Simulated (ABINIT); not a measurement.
Runs of ABINIT 10.8.3 (patched build) on TePtSe. The structure is trigonal, space group P3m1 (No. 156). The conventional cell has a = 3.908 Å, b = 3.908 Å, c = 5.342 Å, α = 90.00°, β = 90.00°, γ = 120.00°. Around Pt (site symmetry 3m) lie 3 Se at 2.59 Å and 3 Te at 2.65 Å. Around Te (site symmetry 3m) lie 3 Pt at 2.65 Å. Se (site symmetry 3m) is surrounded by 3 Pt at 2.59 Å. The cell comes from a database or a generator and needn't be the stable form of this composition.

| task | level | potentials or basis | k mesh | cutoff (eV) | fine-grid cutoff | bands in the sums | broadening (eV) | scissor shift (eV) | tensor components | gap on the mesh (eV) | pressure (GPa) | largest force (eV/Å) |
| --- | --- | --- | --- | --- | --- | --- | --- | --- | --- | --- | --- | --- |
| single point | LDA-PZ | JTH PAW LDA v2.0 | 6 × 6 × 4 | 435 | 870.764 eV | - | - | - | - | none | -3.8 | (a) |
| single point | PBEsol | PseudoDojo NC SR PBEsol v0.4.1 standard | 6 × 6 × 4 | 1061 | - | - | - | - | - | none | -2.5 | 0.17 |
| single point | LDA | PseudoDojo NC SR LDA v0.4.1 standard | 6 × 6 × 4 | 1170 | - | - | - | - | - | none | -4.4 | 0.20 |
| single point | LDA | PseudoDojo NC SR LDA v0.4.1 standard | 6 × 6 × 4 | 1088 | - | - | - | - | - | none | (b) | 0.20 |
| optical spectrum | PBEsol | PseudoDojo NC SR PBEsol v0.4.1 standard | 8 × 8 × 6, shifted | 1061 | - | 37 | 0.05 | 0 | [11, 33] | - | -2.5 | 0.19 |

Alike in all rows: no spin polarisation; cell as given; smearing fermi-dirac 0.05 eV.

Task: Estimate the missing entries.

Result: (a) 0.25; (b) -4.5.

Caveats: the intraband (Drude) term is left out (some runs); spectra need much finer meshes, so this one isn't converged (some runs).

A k mesh can miss the band edges, and the runs leave out spin-orbit coupling on Pt, Se, Te.

A gap of «none» marks a metal or a gap under the smearing width.

Not every run made on this cell is shown here.

Time and hardware: 5 timed runs behind this (inputs of 3 atoms) took 14 s to 3.9 min of wall time each (median 32 s), on 1 to 4 threads or MPI ranks of AMD EPYC 9R45 (Zen 5) or Arm Neoverse V1. Of these: LDA-PZ single point, 14 s on one thread; PBEsol single point, 29 s on 4 MPI ranks; LDA single point (2 runs), 32 s to 3.9 min each on 1 to 4 threads or MPI ranks. Launch command of the longest: `abinit run.abi > log 2>&1`. Each time covers all that its run computed. The hosts were shared, so the times are rough.
